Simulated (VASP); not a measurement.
# GeSe (Fm-3m) in VASP: notebook

One crystal, GeSe, is run at these levels: PBE, PBEsol; tasks: single point.

Everything below comes from runs of VASP 6.6.1. Logs are shortened: lines on timing, memory, paths and dates and some standing lists are left out, and cuts for length are marked.

### 1 Starting point

The structure is cubic, space group Fm-3m (No. 225). The conventional cell has a = 5.617 Å, b = 5.617 Å, c = 5.617 Å, α = 90.00°, β = 90.00°, γ = 90.00°. Se (site symmetry m-3m) is surrounded by 6 Ge at 2.81 Å. Ge (site symmetry m-3m) is surrounded by 6 Se at 2.81 Å.

Measurements of this composition are mostly on another form, of space group No. 62.

### 2 Single point, PBE (volume scaled by 1.02)

The input, INCAR:

```
PREC     = Accurate       # precision mode
ENCUT    = 520            # plane-wave cutoff, eV
EDIFF    = 1E-7           # SCF threshold, eV
ISMEAR   = -1             # smearing method
SIGMA    = 0.05           # smearing width, eV
LREAL    = F              # projectors in reciprocal space
LASPH    = T              # aspherical terms in the spheres
NELM     = 60             # most SCF steps
ALGO     = Normal         # electronic algorithm
ISIF     = 2              # what is computed and relaxed
LWAVE    = F              # write WAVECAR
LCHARG   = T              # write CHGCAR
GGA      = PE             # functional
LELF     = T              # ELF
LVHAR    = T            
NBANDS   = 17             # bands
```

The input, KPOINTS:

```
Automatic mesh
0
Gamma
  8 8 8
```

The input, POSCAR:

```
GeSe
1.0
    0.0000000000      2.8270532281      2.8270532281
    2.8270532281      0.0000000000      2.8270532281
    2.8270532281      2.8270532281      0.0000000000
Se Ge
1 1
Direct
    0.5000000000      0.5000000000      0.5000000000
    0.0000000000      0.0000000000      0.0000000000
```

Potentials or basis: VASP PAW PBE potentials, release 64 (Se, Ge_d).

Started as:

```console
cat potpaw_PBE.64/Se/POTCAR potpaw_PBE.64/Ge_d/POTCAR > POTCAR
mpirun -np 1 vasp_std > vasp.out
```

OUTCAR:

```text
PREC = Accurate
   ENCUT = 520
   EDIFF = 1E-7
   ISMEAR = -1
   LREAL = F
   LASPH = T
   NELM = 60
   ISIF = 2
   GGA = PE

 ion  position               nearest neighbor table
   1  0.500  0.500  0.500-   2 2.83   2 2.83   2 2.83   2 2.83   2 2.83   2 2.83
   2  0.000  0.000  0.000-   1 2.83   1 2.83   1 2.83   1 2.83   1 2.83   1 2.83

  LATTYP: Found a face centered cubic cell.
 ALAT       =     5.6541064562

  Lattice vectors:

 A1 = (   0.0000000000,   2.8270532281,   2.8270532281)
 A2 = (   2.8270532281,   0.0000000000,   2.8270532281)
 A3 = (   2.8270532281,   2.8270532281,   0.0000000000)

Analysis of symmetry for initial positions (statically):
=====================================================================
 Subroutine PRICEL returns:
 Original cell was already a primitive cell.

 Routine SETGRP: Setting up the symmetry group for a
 face centered cubic supercell.

 Subroutine GETGRP returns: Found 48 space group operations
 (whereof 48 operations were pure point group operations)
 out of a pool of 48 trial point group operations.

The static configuration has the point symmetry O_h .

Analysis of symmetry for dynamics (positions and initial velocities):
=====================================================================
 Subroutine PRICEL returns:
 Original cell was already a primitive cell.

 Routine SETGRP: Setting up the symmetry group for a
 face centered cubic supercell.

 Subroutine GETGRP returns: Found 48 space group operations
 (whereof 48 operations were pure point group operations)
 out of a pool of 48 trial point group operations.

The dynamic configuration has the point symmetry O_h .

 Subroutine INISYM returns: Found 48 space group operations
 (whereof 48 operations are pure point group operations),
 and found     1 'primitive' translations

----------------------------------------------------------------------------------------

                                     Primitive cell

  volume of cell :      45.1889

  direct lattice vectors                    reciprocal lattice vectors
     0.000000000  2.827053228  2.827053228    -0.176862606  0.176862606  0.176862606
     2.827053228  0.000000000  2.827053228     0.176862606 -0.176862606  0.176862606
     2.827053228  2.827053228  0.000000000     0.176862606  0.176862606 -0.176862606

  length of vectors
[... 75 lines left out ...]
   ICHARG =      2    charge: 1-file 2-atom 10-const
   ISPIN  =      1    spin polarized calculation?
   LNONCOLLINEAR =      F non collinear calculations
   LSORBIT =      F    spin-orbit coupling
   LASPH  =      T    aspherical Exc in radial PAW
   ENCUT  =  520.0 eV  38.22 Ry    6.18 a.u.   7.43  7.43  7.43*2*pi/ulx,y,z
   NELM   =     60;   NELMIN=  2; NELMDL= -5     # of ELM steps
   EDIFF  = 0.1E-06   stopping-criterion for ELM
   LREAL  =      F    real-space projection
   EDIFFG = 0.1E-05   stopping-criterion for IOM
   NSW    =      0    number of steps for IOM
   IBRION =     -1    ionic relax: 0-MD 1-quasi-New 2-CG
   NFREE  =      0    steps in history (QN), initial steepest desc. (CG)
   ISIF   =      2    stress and relaxation
   ISYM   =      2    0-nonsym 1-usesym 2-fastsym
   POTIM  = 0.5000    time-step for ionic-motion
   TEBEG  =    0.0;   TEEND  =   0.0 temperature during run
   PSTRESS=    0.0 pullay stress
   NELECT =      20.0000    total number of electrons
   NUPDOWN=      -1.0000    fix difference up-down
   EMIN   =  10.00;   EMAX   =-10.00  energy-range for DOS
   EFERMI =   0.00;   METHOD = LEGACY
   ISMEAR =    -1;   SIGMA  =   0.05  broadening in eV -4-tet -1-fermi 0-gaus
   EFERMI_NEDOS =   21; number of points for ismear=-14 and -15
   IALGO  =     38    algorithm
   IMIX   =      4    mixing-type and parameters
     AMIX     =   0.40;   BMIX     =  1.00
     AMIX_MAG =   1.60;   BMIX_MAG =  1.00
  volume/ion in A,a.u.               =      22.59       152.47
  Fermi-wavevector in a.u.,A,eV,Ry     =   1.247597  2.357616 21.177431  1.556497
  Thomas-Fermi vector in A             =   2.381722
   LORBIT       =      0    0 simple, 1 ext, 2 COOP (PROOUT), +10 PAW based schemes
   GGA     = PE    functional components
   LHFCALC =     F    Hartree Fock is set to
   AEXX    =    0.0000 exact exchange contribution
   IVDW    =     0    specifies the selected vdW correction
   LEPSILON=     F    determine dielectric tensor
   LRPA    =     F    only Hartree local field effects (RPA)
 non-spin polarized calculation
  energy-cutoff  :      520.00
  volume of cell :       45.19
 maximum number of plane-waves:      1243
 NGX is ok and might be reduce to    30
   NGX = 15   NGY = 15   NGZ = 15

 number of electron      20.0000013 magnetization

 Free energy of the ion-electron system (eV)
  ---------------------------------------------------
  ext. energy  EPLUGINS =         0.00000000
  ---------------------------------------------------
  free energy    TOTEN  =        -8.44751962 eV

  energy without entropy =       -8.44652790  energy(sigma->0) =       -8.44702376

 E-fermi :   5.1050     XC(G=0): -10.0545

 val. band max:        5.0685205090   @ k =   0.5000   0.0000   0.0000
 cond. band min:       5.1413073704   @ k =   0.5000   0.0000   0.0000
 fundamental gap:      0.0727868615
 Fermi energy:         5.1049787296

 k-point     1 :       0.0000    0.0000    0.0000
  band No.  band energies     occupation
      1     -20.1233      2.00000
      2     -20.1233      2.00000
      3     -20.1210      2.00000
      4     -20.1210      2.00000
      5     -20.1210      2.00000
      6      -9.7251      2.00000
[... 457 lines left out ...]
      4     -20.1179      2.00000
      5     -20.1160      2.00000
      6      -8.1166      2.00000
[... 9 lines left out ...]
     16      16.9942      0.00000
     17      17.0207      0.00000

 [... further k-points ...]
[... 5 lines left out ...]
  --------------------------------------------------------------------------------------
  -------------------------------------------------------------------------------------
  Total        0.0885112      0.0885112      0.0885112      0.0000000     -0.0000000      0.0000000
  in kB        3.1381725      3.1381725      3.1381725      0.0000000     -0.0000000      0.0000000
  external PRESSURE =       3.1381725 kB  Pullay stress =       0.0000000 kB

 VOLUME and BASIS-vectors are now :
 -----------------------------------------------------------------------------
  energy-cutoff  :      520.00
  volume of cell :       45.19
      direct lattice vectors                 reciprocal lattice vectors
     0.000000000  2.827053228  2.827053228    -0.176862606  0.176862606  0.176862606
     2.827053228  0.000000000  2.827053228     0.176862606 -0.176862606  0.176862606
     2.827053228  2.827053228  0.000000000     0.176862606  0.176862606 -0.176862606

 POSITION                                       TOTAL-FORCE (eV/Angst)
 -----------------------------------------------------------------------------------
      2.82705      2.82705      2.82705         0.000000     -0.000000      0.000000
      0.00000      0.00000      0.00000        -0.000000      0.000000     -0.000000
 -----------------------------------------------------------------------------------
    total drift:                               -0.000000      0.000000      0.000000

  FREE ENERGIE OF THE ION-ELECTRON SYSTEM (eV)
  ---------------------------------------------------
  free  energy   TOTEN  =        -8.4475196202 eV

  energy  without entropy=       -8.4465279002  energy(sigma->0) =       -8.44702376
```

OSZICAR:

```text
N       E                     dE             d eps       ncg     rms          rms(c)
DAV:   1     0.116813827398E+03    0.11681E+03   -0.10179E+04  1114   0.243E+03
DAV:   2     0.625212845785E+01   -0.11056E+03   -0.10658E+03  1075   0.461E+02
DAV:   3    -0.815534732500E+01   -0.14407E+02   -0.14277E+02  1144   0.101E+02
DAV:   4    -0.854084576816E+01   -0.38550E+00   -0.38516E+00  1252   0.167E+01
DAV:   5    -0.854536041815E+01   -0.45146E-02   -0.45144E-02  1167   0.215E+00    0.300E+00
DAV:   6    -0.844405971621E+01    0.10130E+00   -0.26859E-01  1441   0.328E+00    0.181E+00
DAV:   7    -0.844557181915E+01   -0.15121E-02   -0.45586E-02  1120   0.104E+00    0.882E-01
DAV:   8    -0.844760316961E+01   -0.20314E-02   -0.59962E-03  1308   0.887E-01    0.115E-01
DAV:   9    -0.844747649222E+01    0.12668E-03   -0.87996E-04  1378   0.361E-01    0.381E-02
DAV:  10    -0.844751813311E+01   -0.41641E-04   -0.10402E-04  1225   0.721E-02    0.122E-02
DAV:  11    -0.844751976376E+01   -0.16307E-05   -0.19722E-05  1367   0.622E-02    0.226E-03
DAV:  12    -0.844751986222E+01   -0.98460E-07   -0.13993E-06  1302   0.131E-02    0.149E-03
DAV:  13    -0.844751967022E+01    0.19200E-06   -0.11005E-07   980   0.482E-03    0.480E-04
DAV:  14    -0.844751962017E+01    0.50056E-07   -0.26902E-08   609   0.107E-03
   1 F= -.84475196E+01 E0= -.84470238E+01  d E =-.991720E-03
```

Run time: 16 s. Hardware: 1 thread of Intel Xeon Platinum 8488C (Sapphire Rapids), shared host; peak memory 0.17 GiB.

What came out:

| Item | Value |
| --- | --- |
| Free energy | -8.4475 eV |
| Pressure | 0.3 GPa |
| Band gap on the k mesh | 0.07 eV, direct |

Levels at points of the mesh, in eV from the valence-band top:
| k point | band 6 | band 7 | band 8 | band 9 | band 10 | band 11 | band 12 | band 13 | band 14 | band 15 |
| --- | --- | --- | --- | --- | --- | --- | --- | --- | --- | --- |
| (0.00, 0.00, 0.00) | -14.79 | -5.61 | -2.30 | -2.30 | -2.30 | 3.98 | 3.98 | 3.98 | 5.99 | 5.99 |
| (0.50, 0.00, 0.00) | -13.37 | -9.45 | -2.06 | -2.06 | 0.00 | 0.07 | 0.62 | 0.62 | 9.31 | 10.71 |
| (0.50, 0.50, 0.00) | -13.07 | -7.37 | -6.28 | -4.11 | -4.11 | 2.87 | 5.48 | 5.48 | 6.75 | 10.78 |

### 3 Single point, PBE

The input, INCAR:

```
SYSTEM = GeSe
PREC = Accurate
ENCUT = 520
EDIFF = 1E-6
ISMEAR = -1
SIGMA = 0.03
LREAL = .FALSE.
LASPH = .TRUE.
NELM = 100
ALGO = Fast
ISIF = 2
LWAVE = .FALSE.
LCHARG = .FALSE.
GGA = PE
NBANDS = 17
```

The input, KPOINTS:

```
regular mesh
0
G
  4 4 4
  0 0 0
```

The input, POSCAR:

```
GeSe
1.0
    0.0000000000      2.8084536552      2.8084536552
    2.8084536552      0.0000000000      2.8084536552
    2.8084536552      2.8084536552      0.0000000000
Se Ge
1 1
Direct
    0.5000000000      0.5000000000      0.5000000000
    0.0000000000      0.0000000000      0.0000000000
```

Potentials or basis: VASP PAW PBE potentials, release 64 (Se, Ge_d).

Started as:

```console
cat potpaw_PBE.64/Se/POTCAR potpaw_PBE.64/Ge_d/POTCAR > POTCAR
mpirun -np 1 vasp_std > vasp.out
```

Run time: 10 s. Hardware: 1 thread of Intel Xeon Platinum 8259CL at 2.50GHz (Skylake/Cascade Lake), shared host; peak memory 0.16 GiB.

Results (log left out):

```
Free energy            : -8.4499 eV
Pressure               : 0.2 GPa
Band gap on the k mesh : 0.13 eV, direct
```

Levels at points of the mesh, in eV from the valence-band top:
| k point | band 7 | band 8 | band 9 | band 10 | band 11 | band 12 | band 13 | band 14 |
| --- | --- | --- | --- | --- | --- | --- | --- | --- |
| (0.00, 0.00, 0.00) | -5.52 | -2.36 | -2.36 | -2.36 | 4.05 | 4.05 | 4.05 | 5.97 |
| (0.50, 0.00, 0.00) | -9.55 | -2.12 | -2.12 | 0.00 | 0.13 | 0.61 | 0.61 | 9.36 |
| (0.50, 0.50, 0.00) | -7.37 | -6.43 | -4.21 | -4.21 | 2.79 | 5.60 | 5.60 | 6.91 |

Caveat: the k mesh is coarse (spacing up to 0.48 Å⁻¹), so the values aren't converged.

### 4 Single point, PBEsol

The input, INCAR:

```
SYSTEM = GeSe
PREC = Accurate ; ENCUT = 520
EDIFF = 1E-6 ; ISMEAR = -1
SIGMA = 0.05 ; LREAL = .False.
LASPH = .True. ; NELM = 100
ALGO = Normal ; ISIF = 2
LWAVE = .False. ; LCHARG = .False.
GGA = PS ; NBANDS = 17
```

The input, KPOINTS:

```
regular mesh
0
Gamma
  5 5 5
  0 0 0
```

The input, POSCAR:

```
GeSe
1.0
    0.0000000000      2.8084536552      2.8084536552
    2.8084536552      0.0000000000      2.8084536552
    2.8084536552      2.8084536552      0.0000000000
Se Ge
1 1
Direct
    0.4864630000      0.5337990000      0.4995910000
    0.0107360000      0.0112780000     -0.0059560000
```

Potentials or basis: VASP PAW PBE potentials, release 64 (Se, Ge_d).

Started as:

```console
cat potpaw_PBE.64/Se/POTCAR potpaw_PBE.64/Ge_d/POTCAR > POTCAR
mpirun -np 1 vasp_std > vasp.out
```

OUTCAR:

```text
SYSTEM = GeSe
   PREC = Accurate
   ENCUT = 520
   EDIFF = 1E-6
   ISMEAR = -1
   LREAL = .False.
   LASPH = .True.
   NELM = 100
   ISIF = 2
   GGA = PS

 ion  position               nearest neighbor table
   1  0.486  0.534  0.500-   2 2.73   2 2.76   2 2.81   2 2.81
   2  0.011  0.011  0.994-   1 2.73   1 2.76   1 2.81   1 2.81

  LATTYP: Found a face centered cubic cell.
 ALAT       =     5.6169073104

  Lattice vectors:

 A1 = (   0.0000000000,   2.8084536552,   2.8084536552)
[... 192 lines left out ...]
      6      -9.8341      2.00000
[... 457 lines left out ...]
      4     -19.9360      2.00000
      5     -19.9342      2.00000
      6      -8.6127      2.00000
[... 9 lines left out ...]
     16      16.0991      0.00000
     17      17.0170      0.00000

 [... further k-points ...]
[... 5 lines left out ...]
  --------------------------------------------------------------------------------------
  -------------------------------------------------------------------------------------
  Total       -0.4518997     -0.4709157     -0.4857694     -0.0368519      0.0025102     -0.0032525
  in kB      -16.3425894    -17.0302857    -17.5674579     -1.3327176      0.0907799     -0.1176255
  external PRESSURE =     -16.9801110 kB  Pullay stress =       0.0000000 kB

 VOLUME and BASIS-vectors are now :
 -----------------------------------------------------------------------------
  energy-cutoff  :      520.00
  volume of cell :       44.30
      direct lattice vectors                 reciprocal lattice vectors
     0.000000000  2.808453655  2.808453655    -0.178033915  0.178033915  0.178033915
     2.808453655  0.000000000  2.808453655     0.178033915 -0.178033915  0.178033915
     2.808453655  2.808453655  0.000000000     0.178033915  0.178033915 -0.178033915

 POSITION                                       TOTAL-FORCE (eV/Angst)
 -----------------------------------------------------------------------------------
      2.90223      2.76929      2.86536         0.106298     -0.072356     -0.006912
      2.82340      2.82188      0.06183        -0.106298      0.072356      0.006912
 -----------------------------------------------------------------------------------
    total drift:                                0.000289     -0.000134      0.000076

  FREE ENERGIE OF THE ION-ELECTRON SYSTEM (eV)
  ---------------------------------------------------
  free  energy   TOTEN  =        -9.2785401218 eV

  energy  without entropy=       -9.2785323144  energy(sigma->0) =       -9.27853622
```

OSZICAR:

```text
N       E                     dE             d eps       ncg     rms          rms(c)
DAV:   1     0.116706287373E+03    0.11671E+03   -0.10083E+04  2334   0.245E+03
DAV:   2     0.473012718965E+01   -0.11198E+03   -0.10821E+03  2423   0.461E+02
DAV:   3    -0.902120043495E+01   -0.13751E+02   -0.13671E+02  2471   0.100E+02
DAV:   4    -0.935974784247E+01   -0.33855E+00   -0.33833E+00  2690   0.158E+01
DAV:   5    -0.936401055862E+01   -0.42627E-02   -0.42625E-02  2575   0.213E+00    0.323E+00
DAV:   6    -0.928061571660E+01    0.83395E-01   -0.20763E-01  3330   0.350E+00    0.196E+00
DAV:   7    -0.927855421497E+01    0.20615E-02   -0.34089E-02  2379   0.927E-01    0.848E-01
DAV:   8    -0.927856147129E+01   -0.72563E-05   -0.37408E-03  2901   0.673E-01    0.542E-02
DAV:   9    -0.927853493778E+01    0.26534E-04   -0.47836E-04  3122   0.240E-01    0.373E-02
DAV:  10    -0.927853963942E+01   -0.47016E-05   -0.47527E-05  2669   0.443E-02    0.754E-03
DAV:  11    -0.927854012177E+01   -0.48235E-06   -0.52977E-06  2923   0.290E-02
   1 F= -.92785401E+01 E0= -.92785362E+01  d E =-.780739E-05
```

stdout:

```text
POSCAR found type information on POSCAR SeGe
 POSCAR found :  2 types and       2 ions
 scaLAPACK will be used
 -----------------------------------------------------------------------------
|                                                                             |
|                                                                             |
|     You enforced a specific xc type in the INCAR file but a different       |
|     I HOPE YOU KNOW WHAT YOU ARE DOING!                                     |
|                                                                             |
 -----------------------------------------------------------------------------

 LDA part: xc-table for (Slater+PW92), standard interpolation
 POSCAR, INCAR and KPOINTS ok, starting setup
 FFT: planning ... GRIDC
 FFT: planning ... GRID_SOFT
 FFT: planning ... GRID
 WAVECAR not read
 entering main loop
```

Run time: 50 s. Hardware: 1 thread of Intel Xeon Platinum 8488C (Sapphire Rapids), shared host; peak memory 0.19 GiB.

Results:

| Item | Value |
| --- | --- |
| Free energy | -9.2785 eV |
| Pressure | -1.7 GPa |
| Largest force | 0.129 eV/Å |
| Band gap on the k mesh | 1.02 eV, indirect (least direct gap 1.03 eV) |

Forces on the atoms (eV/Å):
```
Se   0.106 -0.072 -0.007
Ge  -0.106  0.072  0.007
```

Caveat: the PAW data sets were made with another functional, which shifts forces and pressure a little; an odd mesh through Γ misses points on the zone boundary, where band edges often lie.

### 5 Single point, PBEsol

The input, INCAR:

```
SYSTEM = GeSe
ALGO = Normal
EDIFF = 1E-7
ENCUT = 520
GGA = PS
ISIF = 2
ISMEAR = -1
LASPH = .True.
LCHARG = .False.
LREAL = .False.
LWAVE = .False.
NBANDS = 17
NELM = 100
PREC = Accurate
SIGMA = 0.05
```

The input, KPOINTS:

```
k-points
0
Gamma
  5 5 5
  0 0 0
```

POSCAR is that of step 4.

Started as:

```console
cat potpaw_PBE.64/Se/POTCAR potpaw_PBE.64/Ge_d/POTCAR > POTCAR
mpirun -np 1 vasp_std > vasp.out
```

It took 52 s on 1 thread of Intel Xeon Platinum 8488C (Sapphire Rapids), shared host; peak memory 0.19 GiB.

The run converged. Its results:

- Free energy: -9.2785 eV
- Pressure: -1.8 GPa
- Largest force: 0.129 eV/Å
- Band gap on the k mesh: 1.02 eV, indirect (least direct gap 1.03 eV)

Forces in eV/Å, atoms in the order of the input:
```
Se   0.106 -0.072 -0.007
Ge  -0.106  0.072  0.007
```

Stress tensor (GPa, compression positive):
```
-1.72 -0.13 -0.01
-0.13 -1.79  0.01
-0.01  0.01 -1.85
```

Levels at points of the mesh, in eV from the valence-band top:
| k point | band 6 | band 7 | band 8 | band 9 | band 10 | band 11 | band 12 | band 13 | band 14 | band 15 |
| --- | --- | --- | --- | --- | --- | --- | --- | --- | --- | --- |
| (0.00, 0.00, 0.00) | -14.60 | -5.14 | -2.00 | -1.96 | -1.96 | 4.32 | 4.33 | 4.43 | 6.27 | 6.36 |

Caveat: the PAW data sets were made with another functional, which shifts forces and pressure a little; an odd mesh through Γ misses points on the zone boundary, where band edges often lie.

### 6 The runs side by side

```csv
level,cell,k mesh,smearing,mesh quality,gap on the mesh (eV),pressure (GPa)
PBE,volume scaled by 1.02,8 × 8 × 8,fermi-dirac 0.05 eV,not flagged,0.07,0.3
PBE,"Fm-3m, 22.15 Å³/atom",4 × 4 × 4,fermi-dirac 0.03 eV,coarse,0.13,0.2
PBEsol,"P1, 22.15 Å³/atom",5 × 5 × 5,fermi-dirac 0.05 eV,not flagged,1.02,-1.8
```

Alike in all rows: task single point; potentials or basis VASP PAW PBE potentials, release 64 (Se, Ge_d); no spin polarisation; cutoff (eV) 520.

Caveats: some runs use coarse meshes; the PAW data sets were made with another functional, which shifts forces and pressure a little (some runs); an odd mesh through Γ misses points on the zone boundary, where band edges often lie (some runs).

Total energies depend on the potentials used, so only differences within one code and one set of settings carry meaning.
